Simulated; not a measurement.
## Ti₂CS (P6_3/mmc): electronic heat capacity and spin susceptibility from the density of states

Method: DFT PBE, scalar-relativistic, plane waves, PAW.

Plane waves to 420 eV, a k mesh through Γ of 12×12×4 on the computed 8-atom cell and Gaussian smearing (0.10 eV); no spin polarisation.

Relaxed cell: P6_3/mmc, a = 3.203 Å, b = 3.203 Å, c = 11.260 Å, α = 90.00°, β = 90.00°, γ = 120.00°, 8 atoms in the primitive cell. Whether it is the stable form of this composition wasn't checked.

The density of states at the Fermi level is 1.448 states/eV in the cell of 8 atoms (2 formula units; both spins, tetrahedra on a 18×18×6 mesh).

**Question.** What Sommerfeld coefficient and Pauli susceptibility does this give?

**Answer.** Per formula unit N(E_F) = 0.724 states/eV. γ = (π²/3) k_B² N(E_F) N_A = 2.357 mJ/(mol K²) per state/eV, so γ = 1.7 mJ/(mol K²), a mole of formula units. χ_P = μ_B² N(E_F) N_A = 3.23×10⁻⁵ emu/mol per state/eV gives 2.3×10⁻⁵ emu/mol. This is the bare band result: a measured γ of the same phase is as a rule larger by a factor 1 + λ from phonons and spin fluctuations, the spin part of χ is larger by the Stoner factor, and a measured χ also holds orbital and core terms. N(E_F) at one energy is sensitive to the mesh where the density of states has sharp peaks.

A ferromagnetic start lost its moments in a first run, so spin was left out; other magnetic orders weren't tried.

Cost: 1 run of about 2 core-minutes, on Arm Neoverse V2 (shared hosts).